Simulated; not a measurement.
# LiAg: a response run at many settings, part 2 of 2

This session takes LiAg and sets out to tighten the relaxation for response calculations and vary one setting at a time.

DFT PBE, scalar-relativistic, plane waves, PAW.

## (9) Trial: occupations cold, width 0.3 eV

Input file input.yaml:

```yaml
crystal:
  lattice:
    - [3.1780612799, 0.0, 0.0]
    - [0.0, 3.1780612799, 0.0]
    - [0.0, 0.0, 3.1780612799]
  atoms:
    - { symbol: Li, position: [0.0, 0.0, 0.0] }
    - { symbol: Ag, position: [0.5, 0.5, 0.5] }
basis:
  ecutwfc: 420
kpoints:
  mp_grid: { grid: [14, 14, 14] }
hamiltonian:
  xc: pbe
scf:
  occupations: { method: cold, width: 0.3 }
output:
  forces: true
  stress: true
  eigenvalues: true
elastic:
  mode: relaxed_ion
  stencil: two_point
```

Run with:

```
> dft run input.yaml --threads 1 --pin off --max-ram 2560MiB --backend cpu --events-out ev --progress --plain --runs-dir out
```

Output, shortened:

```text
[...]
SCF converged after 9 iterations
Stability not checked: this state was not tested for a lower state beside it, because cold or Methfessel-Paxton smearing, or corrected tetrahedra, fill the levels in a way that the test cannot read (fill_not_monotonic; see scf.lower_state_search)
Free energy (F): -7795.689326 eV
[...]
E sigma→0 (E₀):  -7795.687417 eV
Entropy (-TS):   -0.005727 eV (-2.864 meV/atom)
Fermi energy:    10.138060 eV
[...]
--- Forces (eV/Å), atoms counted from 1 ---
  atom   1  Li    -0.00000000     0.00000000     0.00000000
  atom   2  Ag     0.00000000    -0.00000000    -0.00000000
[...]
--- Stress (GPa, compression-positive) ---
       -0.016783      -0.000000       0.000000
        0.000000      -0.016783       0.000000
        0.000000       0.000000      -0.016783
  P = ⅓ Tr σ = -0.0168 GPa (-0.168 kbar)
[...]
  moduli (Voigt/Reuss/Hill, GPa): K = 41.41/41.41/41.41   G = 15.60/-9.26/3.17   E = 9.27   ν = 0.463
  mechanically stable: NO (min eigenvalue of sym C = -6.19 GPa)
  strain η (Voigt 11):  stress-route row diagonal C_11 = 37.29 GPa, energy-path curvature d²(F+E_count+ΔE)/dδ²/Ω₀ = 37.27 GPa
         δ    σ_11 (GPa)             F (eV)   n_scf  n_hpsi   n_pw
    -2.000e-3      -0.0583       -7795.6893171       7   74103    647   relax 0 steps, max|allowed force component| 3.84e-28 eV/Å
     2.000e-3       0.0909       -7795.6893060       6   66833    651   relax 0 steps, max|allowed force component| 5.04e-29 eV/Å
  strain η (Voigt 23):  stress-route row diagonal C_44 = 28.07 GPa, energy-path curvature d²(F+E_count+ΔE)/dδ²/Ω₀ = 28.04 GPa
         δ    σ_23 (GPa)             F (eV)   n_scf  n_hpsi   n_pw
    -2.000e-3      -0.0561       -7795.6893150       7  121443    647   relax 0 steps, max|allowed force component| 1.26e-29 eV/Å
     2.000e-3       0.0561       -7795.6893150       5  102999    647   relax 0 steps, max|allowed force component| 1.27e-29 eV/Å
```

It took 67 s on 1 thread of Arm Neoverse N1, shared host; peak memory 0.52 GiB.

## (10) The same with cutoff 100 eV

input.yaml: that of step 9 with these lines changed.

```diff
@@ -9,3 +9,3 @@
 basis:
-  ecutwfc: 420
+  ecutwfc: 100
 kpoints:
@@ -15,3 +15,4 @@
 scf:
-  occupations: { method: cold, width: 0.3 }
+  occupations: { method: fermi_dirac, width: 0.15 }
+  max_iter: 60
 output:
```

Run with:

```
> dft run input.yaml --threads 1 --pin off --max-ram 2560MiB --backend cpu --events-out ev --progress --plain --runs-dir out
```

Output, shortened:

```text
Warning: basis.ecutwfc = 100 eV is below the records' recommended 420 eV, and the density's cutoff is lower with it unless basis.ecutrho_ratio is high enough to keep the records' density cutoff: compare with a run at a higher cutoff
Warning: RAYON_NUM_THREADS=1 ignored (pool sized by the plan → 1); use --threads N
[...]
[... 4 set-up lines as earlier in the session ...]
[...]
Crystal: 2 atoms, lattice volume = 32.099 Å³
Basis set: ecut = 100 eV, 81 PW (Γ), exchange–correlation on 24×24×24 points (8 copies of the dense FFT grid, shifted against one another)
Bands: 15, of which v1, the nominal top of the filled ones, is band 11 counted from 1 (10 counted from 0)
[... 2 set-up lines as earlier in the session ...]
k-points: 120 of 2744
[...]
  moduli (Voigt/Reuss/Hill, GPa): K = 791.32/791.32/791.32   G = 549.66/549.36/549.51   E = 1338.66   ν = 0.218
  mechanically stable: yes (min eigenvalue of sym C = 560.06 GPa)
  strain η (Voigt 11):  stress-route row diagonal C_11 = 1503.39 GPa, energy-path curvature d²(F+E_count+ΔE)/dδ²/Ω₀ = 7435.61 GPa
         δ    σ_11 (GPa)             F (eV)   n_scf  n_hpsi   n_pw
    -2.000e-3      -7.7051       -7486.3914918       9   75258     81   relax 0 steps, max|allowed force component| 3.59e-28 eV/Å
     2.000e-3      -1.6916       -7486.4911949       9   68971     81   relax 0 steps, max|allowed force component| 6.30e-29 eV/Å
  strain η (Voigt 23):  stress-route row diagonal C_44 = 560.06 GPa, energy-path curvature d²(F+E_count+ΔE)/dδ²/Ω₀ = 2925.78 GPa
         δ    σ_23 (GPa)             F (eV)   n_scf  n_hpsi   n_pw
    -2.000e-3      -1.1201       -7486.4436166       9  113388     81   relax 0 steps, max|allowed force component| 4.93e-32 eV/Å
     2.000e-3       1.1201       -7486.4436166      12  140320     81   relax 0 steps, max|allowed force component| 1.26e-29 eV/Å
```

Wall time 20 s (1 thread of Arm Neoverse N1, shared host); peak memory 0.36 GiB.

It ends with a warning: some strained cells fell into another electronic state.

## (11) Changed: cutoff 300 eV

input.yaml: that of step 10 with these lines changed.

```diff
@@ -9,3 +9,3 @@
 basis:
-  ecutwfc: 100
+  ecutwfc: 300
 kpoints:
@@ -16,3 +16,2 @@
   occupations: { method: fermi_dirac, width: 0.15 }
-  max_iter: 60
 output:
```

Run with:

```
> dft run input.yaml --threads 1 --pin off --max-ram 2560MiB --backend cpu --events-out ev --progress --plain --runs-dir out
```

Output, shortened:

```text
[...]
SCF converged after 8 iterations
Free energy (F): -7795.588750 eV
[...]
E sigma→0 (E₀):  -7795.566196 eV
Entropy (-TS):   -0.045109 eV (-22.555 meV/atom)
Fermi energy:    10.117069 eV
[...]
--- Forces (eV/Å), atoms counted from 1 ---
  atom   1  Li    -0.00000000     0.00000000    -0.00000000
  atom   2  Ag     0.00000000     0.00000000     0.00000000
[...]
--- Stress (GPa, compression-positive) ---
       -0.046971       0.000000       0.000000
        0.000000      -0.046971       0.000000
        0.000000       0.000000      -0.046971
  P = ⅓ Tr σ = -0.0470 GPa (-0.470 kbar)
--- Band table (eV; the first three rows and the last of 120) ---
  k-point 0: bands = ["-82.0543", "-45.4916", "-45.4916", "-45.4916", "-35.7300", "4.0657", "4.8305", "4.8305", "6.1918", "6.1918", "6.1918", "16.9193", "16.9193", "16.9193", "21.5892", "21.5892"]
[...]
  moduli (Voigt/Reuss/Hill, GPa): K = 38.85/38.85/38.85   G = 16.77/-4.22/6.27   E = 17.86   ν = 0.423
  mechanically stable: NO (min eigenvalue of sym C = -3.11 GPa)
  strain η (Voigt 11):  stress-route row diagonal C_11 = 36.78 GPa, energy-path curvature d²(F+E_count+ΔE)/dδ²/Ω₀ = 44.13 GPa
         δ    σ_11 (GPa)             F (eV)   n_scf  n_hpsi   n_pw
    -2.000e-3      -0.0263       -7795.5887973       7   77920    389   relax 0 steps, max|allowed force component| 4.03e-28 eV/Å
     2.000e-3       0.1209       -7795.5884704       7   78726    390   relax 0 steps, max|allowed force component| 5.04e-29 eV/Å
  strain η (Voigt 23):  stress-route row diagonal C_44 = 28.98 GPa, energy-path curvature d²(F+E_count+ΔE)/dδ²/Ω₀ = 34.83 GPa
         δ    σ_23 (GPa)             F (eV)   n_scf  n_hpsi   n_pw
    -2.000e-3      -0.0580       -7795.5887038       7  118801    389   relax 0 steps, max|allowed force component| 5.05e-29 eV/Å
     2.000e-3       0.0580       -7795.5887038       9  130791    389   relax 0 steps, max|allowed force component| 4.93e-32 eV/Å
```

Run time: 49 s. Hardware: 1 thread of Arm Neoverse N1, shared host; peak memory 0.46 GiB.

## (12) The same with k mesh 1×1×1

input.yaml: that of step 11 with these lines changed.

```diff
@@ -9,5 +9,5 @@
 basis:
-  ecutwfc: 300
+  ecutwfc: 420
 kpoints:
-  mp_grid: { grid: [14, 14, 14] }
+  mp_grid: { grid: [1, 1, 1] }
 hamiltonian:
@@ -16,2 +16,3 @@
   occupations: { method: fermi_dirac, width: 0.15 }
+  max_iter: 80
 output:
```

Run with:

```
> dft run input.yaml --threads 1 --pin off --max-ram 2560MiB --backend cpu --events-out ev --progress --plain --runs-dir out
```

Output, shortened:

```text
Warning: RAYON_NUM_THREADS=1 ignored (pool sized by the plan → 1); use --threads N
band count auto-derived: 16 (N_el = 22.0; filled up to band 11; 15 by the electrons, moments and atoms)
[...]
[... 4 set-up lines as earlier in the session ...]
[...]
Crystal: 2 atoms, lattice volume = 32.099 Å³
Basis set: ecut = 420 eV, 619 PW (Γ), exchange–correlation on 48×48×48 points (8 copies of the dense FFT grid, shifted against one another)
Bands: 16, of which v1, the nominal top of the filled ones, is band 11 counted from 1 (10 counted from 0)
[... 2 set-up lines as earlier in the session ...]
k-points: 1
[...]
  moduli (Voigt/Reuss/Hill, GPa): K = 42.94/42.94/42.94   G = 20.17/17.62/18.90   E = 49.44   ν = 0.308
  mechanically stable: yes (min eigenvalue of sym C = 13.88 GPa)
  strain η (Voigt 11):  stress-route row diagonal C_11 = 82.43 GPa, energy-path curvature d²(F+E_count+ΔE)/dδ²/Ω₀ = 82.91 GPa
         δ    σ_11 (GPa)             F (eV)   n_scf  n_hpsi   n_pw
    -2.000e-3      13.2000       -7802.0588127       7     256    619   relax 0 steps, max|allowed force component| 1.05e-28 eV/Å
     2.000e-3      13.5297       -7802.0480763       6     249    619   relax 0 steps, max|allowed force component| 2.66e-30 eV/Å
  strain η (Voigt 23):  stress-route row diagonal C_44 = 13.88 GPa, energy-path curvature d²(F+E_count+ΔE)/dδ²/Ω₀ = 7.37 GPa
         δ    σ_23 (GPa)             F (eV)   n_scf  n_hpsi   n_pw
    -2.000e-3      -0.0278       -7802.0534746       7     275    619   relax 0 steps, max|allowed force component| 1.30e-29 eV/Å
     2.000e-3       0.0278       -7802.0534746       6     246    619   relax 0 steps, max|allowed force component| 2.02e-28 eV/Å
```

Run time: 2.8 s. Hardware: 1 thread of Arm Neoverse N1, shared host; peak memory 0.31 GiB.

## (13) Trial: SCF threshold 1e-06 eV

input.yaml: that of step 12 with these lines changed.

```diff
@@ -11,3 +11,3 @@
 kpoints:
-  mp_grid: { grid: [1, 1, 1] }
+  mp_grid: { grid: [14, 14, 14] }
 hamiltonian:
@@ -16,3 +16,3 @@
   occupations: { method: fermi_dirac, width: 0.15 }
-  max_iter: 80
+  convergence: { dr2_threshold: 1.0e-06 }
 output:
```

Run with:

```
> dft run input.yaml --threads 1 --pin off --max-ram 2560MiB --backend cpu --events-out ev --progress --plain --runs-dir out
```

Output, shortened:

```text
[...]
SCF converged after 6 iterations
Free energy (F): -7795.711412 eV
[...]
E sigma→0 (E₀):  -7795.688865 eV
Entropy (-TS):   -0.045094 eV (-22.547 meV/atom)
Fermi energy:    10.116314 eV
[...]
--- Forces (eV/Å), atoms counted from 1 ---
  atom   1  Li    -0.00000000     0.00000000     0.00000000
  atom   2  Ag     0.00000000    -0.00000000     0.00000000
[...]
--- Stress (GPa, compression-positive) ---
        0.004801       0.000000       0.000000
       -0.000000       0.004801       0.000000
        0.000000       0.000000       0.004801
  P = ⅓ Tr σ = 0.0048 GPa (0.048 kbar)
--- Band table (eV; the first three rows and the last of 120) ---
  k-point 0: bands = ["-81.9753", "-45.4314", "-45.4314", "-45.4314", "-35.7124", "4.0651", "4.8466", "4.8466", "6.2100", "6.2100", "6.2100", "16.9153", "16.9153", "16.9153", "21.5960", "21.5960"]
[...]
  moduli (Voigt/Reuss/Hill, GPa): K = 41.03/41.03/41.03   G = 17.63/0.61/9.12   E = 25.47   ν = 0.397
  mechanically stable: yes (min eigenvalue of sym C = 0.49 GPa)
  strain η (Voigt 11):  stress-route row diagonal C_11 = 41.36 GPa, energy-path curvature d²(F+E_count+ΔE)/dδ²/Ω₀ = 41.91 GPa
         δ    σ_11 (GPa)             F (eV)   n_scf  n_hpsi   n_pw
    -2.000e-3      -0.0877       -7795.7113928       3   54868    647   relax 0 steps, max|allowed force component| 3.32e-28 eV/Å
     2.000e-3       0.0778       -7795.7113990       2   41729    651   relax 0 steps, max|allowed force component| 4.18e-28 eV/Å
  strain η (Voigt 23):  stress-route row diagonal C_44 = 29.22 GPa, energy-path curvature d²(F+E_count+ΔE)/dδ²/Ω₀ = 29.25 GPa
         δ    σ_23 (GPa)             F (eV)   n_scf  n_hpsi   n_pw
    -2.000e-3      -0.0584       -7795.7114007       2   69435    647   relax 0 steps, max|allowed force component| 2.50e-29 eV/Å
     2.000e-3       0.0585       -7795.7114007       2   63957    647   relax 0 steps, max|allowed force component| 1.26e-29 eV/Å
```

Wall time 48 s (1 thread of Arm Neoverse N1, shared host); peak memory 0.54 GiB.

## (14) What each setting did

The elastic coefficients (GPa), the largest shift from the reference and the CPU time:

| setting | C11 | C12 | C44 | largest shift (GPa) | CPU time |
| --- | --- | --- | --- | --- | --- |
| reference settings | 41.8 | 41.4 | 29.3 | 0 | 70 s |
| occupations gaussian, width 1.5 eV | 46.5 | 39.8 | 32.7 | 4.6 | 73 s |
| strain amplitude 0.05 | 45.8 | 41.0 | 29.6 | 3.9 | 76 s |
| cutoff 350 eV | 42.0 | 41.4 | 29.2 | 0.2 | 51 s |
| k mesh shifted by half a step | 50.4 | 37.4 | 29.8 | 8.6 | 53 s |
| occupations cold, width 0.3 eV | 37.3 | 43.5 | 28.1 | 4.6 | 67 s |
| cutoff 100 eV (warned) | 1503.4 | 435.3 | 560.1 | 1461.6 | 19 s |
| cutoff 300 eV | 36.8 | 39.9 | 29.0 | 5.1 | 49 s |
| k mesh 1×1×1 | 82.4 | 23.2 | 13.9 | 40.6 | 2.7 s |
| SCF threshold 1e-06 eV | 41.4 | 40.9 | 29.2 | 0.5 | 48 s |

## (15) Outcome

This closing draws on all 2 parts.

| quantity | value |
| --- | --- |
| C11, C12, C44 (relaxed-ion) | 42, 41, 29 GPa |
| settings tried | 9 |
| without a result | 0 |
| largest shift | 1461.6 GPa (cutoff 100 eV) |
| step 3, run with pseudopotentials.kind nc, chi_scale 0.1, ecutwfc left out (against step 2) | converged |

**Reading.** Largest effect: cutoff 100 eV (1461.6 GPa). That run ended with a warning, so its values show a failure, not the crystal. The settings are coarse, so take the values as rough. For a metal these values are sensitive to the k mesh.
